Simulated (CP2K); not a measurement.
# InGaP2 (R3m) in CP2K: further runs, part 2 of 2

CP2K 2026.2. The steps go on from the part before.

## (4) Band structure, r2SCAN

File ingap2_bands.inp:

```
&GLOBAL
  PROJECT ingap2_bands
  RUN_TYPE ENERGY_FORCE
  PRINT_LEVEL LOW
&END GLOBAL
&FORCE_EVAL
  METHOD QS
  STRESS_TENSOR ANALYTICAL
  &DFT
    BASIS_SET_FILE_NAME BASIS_MOLOPT_UZH
    POTENTIAL_FILE_NAME POTENTIAL_UZH
    &MGRID
      CUTOFF 675
      REL_CUTOFF 60
      NGRIDS 4
    &END MGRID
    &QS
      METHOD GPW
      EPS_DEFAULT 1.0E-9
    &END QS
    &KPOINTS
      SCHEME MONKHORST-PACK 8 8 8
      GAMMA_CENTERED T
      SYMMETRY T
      SYMMETRY_BACKEND SPGLIB
    &END KPOINTS
    &SCF
      SCF_GUESS ATOMIC
      EPS_SCF 1.0E-6
      MAX_SCF 100
      ADDED_MOS 14
      CHOLESKY OFF
      EPS_EIGVAL 1.0E-7
      &DIAGONALIZATION ON
        ALGORITHM STANDARD
      &END DIAGONALIZATION
      &MIXING ON
        METHOD BROYDEN_MIXING
        ALPHA 0.4
        BETA 1.5
        NBUFFER 8
      &END MIXING
      &SMEAR ON
        METHOD FERMI_DIRAC
        ELECTRONIC_TEMPERATURE 580.23
      &END SMEAR
    &END SCF
    &XC
      &XC_FUNCTIONAL
        &MGGA_X_R2SCAN
        &END MGGA_X_R2SCAN
        &MGGA_C_R2SCAN
        &END MGGA_C_R2SCAN
      &END XC_FUNCTIONAL
    &END XC
    &PRINT
      &KPOINTS ON
      &END KPOINTS
      &MULLIKEN ON
      &END MULLIKEN
      &MO ON
        ENERGIES T
        OCCUPATION_NUMBERS T
        &EACH
          QS_SCF 0
        &END EACH
        ADD_LAST NUMERIC
      &END MO
      &BAND_STRUCTURE
        FILE_NAME bands.bs
        ADDED_MOS 6
        &KPOINT_SET
          UNITS B_VECTOR
          NPOINTS 8
          SPECIAL_POINT GAMMA 0.00000000 0.00000000 0.00000000
          SPECIAL_POINT L 0.00000000 -0.50000000 0.00000000
          SPECIAL_POINT B1 -0.37483719 -0.31258140 0.18741860
        &END KPOINT_SET
        &KPOINT_SET
          UNITS B_VECTOR
          NPOINTS 8
          SPECIAL_POINT B -0.31258140 -0.31258140 -0.18741860
          SPECIAL_POINT Z 0.00000000 0.00000000 -0.50000000
          SPECIAL_POINT GAMMA 0.00000000 0.00000000 0.00000000
          SPECIAL_POINT X -0.34370930 -0.34370930 0.34370930
        &END KPOINT_SET
        &KPOINT_SET
          UNITS B_VECTOR
          NPOINTS 8
          SPECIAL_POINT Q -0.34370930 -0.31258140 0.00000000
          SPECIAL_POINT F -0.50000000 0.00000000 0.00000000
          SPECIAL_POINT P1 -0.46887211 0.00000000 -0.18741860
          SPECIAL_POINT Z 0.00000000 0.00000000 -0.50000000
        &END KPOINT_SET
        &KPOINT_SET
          UNITS B_VECTOR
          NPOINTS 8
          SPECIAL_POINT L 0.00000000 -0.50000000 0.00000000
          SPECIAL_POINT P 0.00000000 -0.46887211 -0.34370930
        &END KPOINT_SET
      &END BAND_STRUCTURE
    &END PRINT
  &END DFT
  &SUBSYS
    &CELL
      A 4.0547435302 0.0000000000 0.0000000000
      B -2.0273717651 3.5115109030 0.0000000000
      C -2.0273717651 -1.1705036343 6.6343427726
      PERIODIC XYZ
    &END CELL
    &COORD
      SCALED
      In  0.9995060000 0.4997530000 0.4992590000
      Ga  0.9995620000 0.9997810000 0.9993430000
      P   0.7400840000 0.3700420000 0.1101260000
      P   0.7608500000 0.8804250000 0.6412750000
    &END COORD
    &KIND In
      BASIS_SET TZVP-MOLOPT-SCAN-GTH-q13
      POTENTIAL GTH-SCAN-q13
    &END KIND
    &KIND Ga
      BASIS_SET TZVP-MOLOPT-SCAN-GTH-q13
      POTENTIAL GTH-SCAN-q13
    &END KIND
    &KIND P
      BASIS_SET TZVP-MOLOPT-SCAN-GTH-q5
      POTENTIAL GTH-SCAN-q5
    &END KIND
    &PRINT
      &ATOMIC_COORDINATES ON
      &END ATOMIC_COORDINATES
      &CELL ON
      &END CELL
    &END PRINT
  &END SUBSYS
  &PRINT
    &FORCES ON
    &END FORCES
    &STRESS_TENSOR ON
    &END STRESS_TENSOR
  &END PRINT
&END FORCE_EVAL
```

Potentials or basis: POTENTIAL_UZH In GTH-SCAN-q13, Ga GTH-SCAN-q13, P GTH-SCAN-q5; TZVP-MOLOPT-SCAN-GTH basis.

Run with:

```
$ OMP_NUM_THREADS=1 mpirun -n 3 cp2k.psmp -i ingap2_bands.inp -o ingap2_bands.out
```

Results (log left out):

* Free energy: -3898.2539 eV
* Pressure: -2.1 GPa
* Band gap on the k mesh: 0.86 eV, direct
* Band gap along the path: 0.86 eV, direct
* Mulliken charges: In +0.77; Ga +0.54; P -0.53, -0.78 e

Stress tensor (GPa, compression positive):
```
-2.03  0.02  0.06
 0.02 -2.05  0.04
 0.06  0.04 -2.14
```

Levels at the corners of the path, in eV from the valence-band top:
| point | band 14 | band 15 | band 16 | band 17 | band 18 | band 19 | band 20 | band 21 | band 22 | band 23 |
| --- | --- | --- | --- | --- | --- | --- | --- | --- | --- | --- |
| Γ | -1.23 | -1.23 | -0.17 | 0.00 | 0.00 | 0.86 | 1.96 | 4.13 | 4.13 | 4.23 |
| L | -5.48 | -3.11 | -2.96 | -2.22 | -1.69 | 2.29 | 3.22 | 4.73 | 5.02 | 6.31 |
| B1 | -5.71 | -3.64 | -3.37 | -2.18 | -1.93 | 2.93 | 3.06 | 5.13 | 5.60 | 6.69 |
| B | -5.71 | -3.64 | -3.37 | -2.18 | -1.93 | 2.93 | 3.06 | 5.13 | 5.60 | 6.69 |
| Z | -3.62 | -1.00 | -1.00 | -0.40 | -0.40 | 1.40 | 2.70 | 4.66 | 4.66 | 5.29 |
| Γ | -1.23 | -1.23 | -0.17 | 0.00 | 0.00 | 0.86 | 1.96 | 4.13 | 4.13 | 4.23 |
| X | -5.70 | -3.77 | -3.29 | -2.27 | -1.92 | 2.71 | 3.82 | 4.63 | 5.52 | 6.46 |
| Q | -5.70 | -3.77 | -3.29 | -2.27 | -1.92 | 2.71 | 3.82 | 4.63 | 5.52 | 6.46 |
| F | -5.99 | -2.63 | -2.60 | -1.15 | -1.06 | 1.55 | 2.04 | 2.34 | 5.07 | 5.15 |
| P1 | -5.82 | -2.68 | -2.54 | -1.76 | -1.19 | 1.86 | 2.39 | 2.67 | 4.94 | 5.38 |
| Z | -3.62 | -1.00 | -1.00 | -0.40 | -0.40 | 1.40 | 2.70 | 4.66 | 4.66 | 5.29 |
| L | -5.48 | -3.11 | -2.96 | -2.22 | -1.69 | 2.29 | 3.22 | 4.73 | 5.02 | 6.31 |
| P | -5.82 | -2.68 | -2.54 | -1.76 | -1.19 | 1.86 | 2.39 | 2.67 | 4.94 | 5.38 |

Caveat: the forces don't sum to zero, a sign of grid noise; Mulliken charges move with the basis; spin-orbit coupling is left out, which moves the levels of the heavy elements; the basis of atomic orbitals isn't converged, which shifts pressures, moduli and gaps. r2SCAN opens gaps a little over a GGA but as a rule still falls short of measured ones.

## (5) Summary

| level | potentials or basis | smearing | NGRIDS | points a segment of the path (NPOINTS) | bands added on the path | CUTOFF of the grids | gap on the mesh (eV) | pressure (GPa) | largest force (eV/Å) |
| --- | --- | --- | --- | --- | --- | --- | --- | --- | --- |
| LDA | GTH_POTENTIALS In GTH-PADE-q13, Ga GTH-PADE-q13, P GTH-PADE-q5; TZVP-MOLOPT-PBE-GTH basis | fermi-dirac 0.1 eV | 4 | 10 | 2 | 450 Ry | 0.33 | -4.1 | 0.07 |
| PBEsol | POTENTIAL_UZH In GTH-PBE-q13, Ga GTH-PBE-q13, P GTH-PBE-q5; TZVP-MOLOPT-PBE-GTH basis | fermi-dirac 0.1 eV | 5 | 8 | 6 | 450 Ry | 0.44 | -1.7 | 0.06 |
| r2SCAN | POTENTIAL_UZH In GTH-SCAN-q13, Ga GTH-SCAN-q13, P GTH-SCAN-q5; TZVP-MOLOPT-SCAN-GTH basis | fermi-dirac 0.05 eV | 4 | 8 | 6 | 675 Ry | 0.86 | -2.1 | - |

Alike in all rows: task band structure; no spin polarisation; cell as given; k mesh 8 × 8 × 8.

Caveats: spin-orbit coupling is left out, which moves the levels of the heavy elements; the basis of atomic orbitals isn't converged, which shifts pressures, moduli and gaps; the potentials were made for another functional, which shifts forces and pressure (some runs); the forces don't sum to zero, a sign of grid noise (some runs).

Total energies depend on the potentials used, so only differences within one code and one set of settings carry meaning.
